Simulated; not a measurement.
# NbO$_{2}$: enthalpy under pressure, worked through

The calculation used DFT PBE, scalar-relativistic, plane waves, PAW. Run with 420 eV cutoff, 8×8×12 k-mesh, Gaussian smearing of 0.10 eV, no spin polarisation.

Starting point, cell and atoms relaxed:

```
CELL_PARAMETERS angstrom
4.96326 0.00000 0.00000
0.00000 4.96326 0.00000
0.00000 0.00000 2.91863
ATOMIC_POSITIONS crystal
Nb 0.50000 0.50000 0.50000
Nb 0.00000 0.00000 0.00000
O 0.71068 0.71068 0.00000
O 0.78932 0.21068 0.50000
O 0.28932 0.28932 0.00000
O 0.21068 0.78932 0.50000
```

Cell and atoms were relaxed at each target pressure within the start's symmetry (P4_2/mnm), at zero temperature; other phases can be more stable under pressure. H = E + PV with P the target; E is the free energy at the smearing used, whose derivative the pressure is, per atom and counted from zero pressure.

```csv
P (GPa),V (Å³/atom),E − E0 (meV),H − H0 (meV)
0,11.983,0.0,0.0
2,11.883,0.6,149.0
5,11.743,3.7,370.1
10,11.524,13.8,733.1
20,11.146,48.9,1440.2
40,10.542,160.2,2792.1
```

Question: Thermodynamics gives dH/dP = V along a relaxed path. Integrate V over P by the trapezoid rule and compare with the computed enthalpies.

Answer: With 1 eV/Å³ = 160.22 GPa, each step adds the mean volume times ΔP / 160.22:
```csv
P (GPa),∫V dP (meV),H − H0 (meV),difference (meV)
2,149.0,149.0,0.0
5,370.1,370.1,0.0
10,733.2,733.1,0.1
20,1440.7,1440.2,0.5
40,2794.3,2792.1,2.2
```

V(P) curves upward, so the trapezoid rule runs high; integrating a smooth curve through the same points puts that excess at about 2.1 meV at 40 GPa, against the 2.2 meV found.

Question: At 40 GPa, how much of the enthalpy change is stored energy and how much is the PV term?

Answer: E rises by 160 meV/atom and PV is 40 × 10.542 / 160.22 = 2632 meV/atom, so PV makes 94 % of ΔH. So between rival structures at high pressure a small difference in volume can outweigh the difference in energy: 1 % of this volume is worth 26.3 meV/atom at this pressure.

Question: What bulk modulus do the lowest pressures give, and how is the compression shared among the axes?

Answer: From the pressures that the runs reached, -2.01 GPa (12.088 Å³) and 2.01 GPa (11.883 Å³), B = −ΔP/Δln V = 4.02 / 0.0171 = 235 GPa, a mean over that range. The linear compressibilities −Δln(length)/ΔP are 1.30 along a, 1.30 along b, 1.65 along c (in TPa⁻¹). With fixed angles they add up to 1/B: 4.25 against 4.25. Softest: c, at 39 % of the volume change per axis.

Cost: 7 runs of about 7.1 core-minutes in all, on Intel Xeon Platinum 8259CL (Skylake/Cascade Lake) (shared hosts).